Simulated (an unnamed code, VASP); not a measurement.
# Two plane-wave programs on NiO2

INCAR

```
ALGO = Normal
EDIFF = 1E-6
ENCUT = 520
GGA = CA
ISIF = 2
ISMEAR = 0
ISPIN = 2
LASPH = T
LCHARG = F
LDAU = T
LDAUJ = 0.7 0
LDAUL = 2 -1
LDAUPRINT = 1
LDAUTYPE = 1
LDAUU = 4 0
LMAXMIX = 4
LORBIT = 11
LREAL = F
LWAVE = F
MAGMOM = 0 0 0
NBANDS = 22
NELM = 150
PREC = Accurate
SIGMA = 0.05
```

Contents of KPOINTS:

```
k-points
0
Gamma
  8 8 4
```

Contents of POSCAR:

```
NiO2
1.0
    2.4376995600     -1.4070497400      0.0000000000
    2.4376995600      1.4070497400      0.0000000000
   -1.6073197100      0.0000000000      4.5253091800
Ni O
1 2
Direct
    0.0000000000      0.0000000000      0.0000000000
    0.7380000000      0.7380000000      0.2310000000
    0.2620000000      0.2620000000      0.7690000000
```

Input for the unnamed code:

```yaml
crystal:
  lattice:
    - [2.43769956, -1.40704974, 0.0]
    - [2.43769956, 1.40704974, 0.0]
    - [-1.60731971, 0.0, 4.52530918]
  atoms:
    - { symbol: Ni, position: [0.0, 0.0, 0.0], spin: 4.0 }
    - { symbol: O, position: [0.738, 0.738, 0.231] }
    - { symbol: O, position: [0.262, 0.262, 0.769] }
basis:
  ecutwfc: 420
  ecutrho_ratio: 4
kpoints:
  mp_grid: { grid: [8, 8, 4] }
hamiltonian:
  xc: lda
  hubbard:
    sites:
      - { site: 0, l: d, u: 4.0, j: 0.7, starting_ns: [{ spin: up, occupation_matrix: s0up }, { spin: down, occupation_matrix: s0down }] }
    occupation_matrices:
      s0up:
        matrix:
          - [0.97, 0.0, 0.0, 0.0, 0.0]
          - [0.0, 0.97, 0.0, 0.0, 0.0]
          - [0.0, 0.0, 0.97, 0.0, 0.0]
          - [0.0, 0.0, 0.0, 0.97, 0.0]
          - [0.0, 0.0, 0.0, 0.0, 0.97]
      s0down:
        matrix:
          - [0.02, 0.0, 0.0, 0.0, 0.0]
          - [0.0, 0.02, 0.0, 0.0, 0.0]
          - [0.0, 0.0, 0.34314, 0.0, 0.45007]
          - [0.0, 0.0, 0.0, 0.02, 0.0]
          - [0.0, 0.0, 0.45007, 0.0, 0.64686]
    ns_hold: { iters: 10 }
scf:
  occupations: { method: gaussian, width: 0.05 }
  lower_state_search: "off"
  max_iter: 150
output:
  forces: true
  stress: true
  eigenvalues: true
  populations: true
  hubbard: { sites: [{ site: 0, l: d }] }
  write_density: true
  write_potential: true
  elf: true
  volumetric_format: npy
magnetization:
  spin_polarized: true
```

Alike in both runs: task single point; functional LDA; k mesh 8 × 8 × 4; occupations gaussian, width 0.05 eV; collinear spin; Hubbard terms Ni d U = 4.0 eV, J = 0.7 eV.

```csv
,VASP,unnamed code
version,VASP 6.6.1,unnamed code
potentials or method,"VASP PAW LDA potentials, release 64 (Ni, O)","scalar-relativistic, plane waves, PAW"
plane-wave cutoff (eV),520,420
valence electrons in the cell,22,30
```

The unnamed code gave:

```
gap on the k mesh at the Fermi level (eV)       : 1.00
least direct gap on the mesh (eV)               : 1.16
pressure (GPa)                                  : -23.4
largest component of the traceless stress (GPa) : 2.48
rms of the force components (eV/Å)              : 1.096
net moment per atom (μB)                        : 0.00
```

**Question.** Estimate VASP's values.

**Answer.** gap on the k mesh at the Fermi level (eV): 0.92; least direct gap on the mesh (eV): 1.11; pressure (GPa): -26.5; largest component of the traceless stress (GPa): 2.22; rms of the force components (eV/Å): 1.190; net moment per atom (μB): 0.00.

The programs project onto different local orbitals, so the same U acts differently. Atom by atom the forces differ by 0.096 eV/Å (rms over components). The two sets of potentials don't hold the same shells in valence. The unnamed code warned: «seeded_moment_not_kept».

Caveats: forces of over 1 eV/Å show positions far from the minimum, so gaps and moduli don't describe the material at rest. A k mesh can miss the band edges. The state reached can hang on the start; a lower one may exist.

Time and hardware:

|  | unnamed code | VASP |
| --- | --- | --- |
| wall time | 11 s | not given |
| run on | 2 threads | 1 core |
| processor | Arm Neoverse V1 | Intel Xeon Platinum 8488C (Sapphire Rapids) |
| launch command | `dft run input.yaml --threads 2 --pin off --max-ram 3072MiB --backend cpu --events-out ev --progress --plain --runs-dir out` | `mpirun -np 1 vasp_std > vasp.out` |

Each time is that of a single run on a shared host, so it is rough. A run may also have computed things that aren't shown. The unnamed code was a development build.
